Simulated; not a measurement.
Runs of the program on ZrO2. The typed cell holds 9 atoms: a = 5.421 Å, b = 5.426 Å, c = 5.743 Å, α = 107.33°, β = 107.32°, γ = 110.93°. The cell comes from a database or a generator and needn't be the stable form of this composition.

```tsv
task	level	cell	k mesh	cutoff (eV)	points for each segment of the path	gap on the mesh (eV)	pressure (GPa)	relaxed volume (Å³/atom)	largest force (eV/Å)
relaxation of cell and atoms	revPBE	relaxed	6 × 6 × 6	420	-	4.02	0.0	15.36	0.01
relaxation of cell and atoms	PBEsol+D4	relaxed	6 × 6 × 6	420	-	4.06	0.0	(b)	-
band structure	BLYP	as given	6 × 6 × 6	420	10	4.09	6.8	-	0.40
band structure	revPBE	as given	6 × 6 × 6	420	10	4.11	4.7	-	(d)
density of states	r2SCAN	as given	5 × 5 × 5	500	-	(a)	(c)	-	0.02
relaxation of cell and atoms	RPBE	relaxed	6 × 6 × 6	420	-	4.02	0.0	15.44	0.01
```

Alike in all rows: potentials or basis built-in PAW; no spin polarisation; smearing fermi-dirac 0.05 eV.

Q: Fill in the values left out.

A: (a) 4.62; (b) 14.59; (c) -0.2; (d) 0.30.

Caveats: the PAW data sets come from PBE, with cores solved anew for the run's functional, which leaves a small shift of forces and pressure; the plane-wave basis is chosen anew once the cell has moved, so the energies of steps on either side of that aren't comparable (some runs); odd divisions of the mesh miss points on the zone boundary, where band edges often lie, so the gap on the mesh can be too wide (some runs); the density of states is complete only up to the lowest level of the last band computed (some runs).

A k mesh can miss the band edges, and the runs leave out spin-orbit coupling on Zr.

Runs at the PBE level aren't shown here.

Cost: 6 timed runs behind this (inputs of 9 atoms) took 19 to 93 s of wall time each (median 59 s), on 4 threads of Arm Neoverse V1. For example: revPBE band structure, 19 s; BLYP band structure, 20 s; PBEsol+D4 cell relaxation, 82 s; RPBE cell relaxation, 83 s; revPBE cell relaxation, 93 s. This isn't a like-for-like benchmark. The hosts were shared, so the times are rough. The program was a development build.
